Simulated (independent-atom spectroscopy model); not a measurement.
Simulated primary fluorescence of a thick homogeneous sample (Sherman equation, xraylib cascade cross sections); no secondary enhancement or detector response. Only a fixed set of main lines is modelled (Kα, Kβ; from Sc Lℓ, Lη, Lα, Lβ1-4,6,15, Lγ1-3; from Gd Mα and Mβ, which are rough), and Siegbahn partners within 80 eV are merged at their weighted mean. Lines under 1 keV or 0.3 % are left out. Conditions: 30 keV photons, incidence 90°, take-off 30° from the surface.

Q: Every element of the compound shows at least one peak. Which elements are present, and in what ratio?

```csv
energy (keV),relative intensity
2.307,0.54
3.604,2.8
3.844,1.7
3.915,1.9
4.101,0.50
8.041,100.0
8.905,17.5
```

A: CuSbS₂. Assignments: 2.307 S Kα1,2, 3.604 Sb Lα1,2, 3.844 Sb Lβ1, 3.915 Sb Lβ3,4, 4.101 Sb Lβ2,15, 8.041 Cu Kα1,2, 8.905 Cu Kβ1,3. In a thick sample the intensity ratios also depend on absorption in the matrix, so the composition follows only by matching a full calculation.
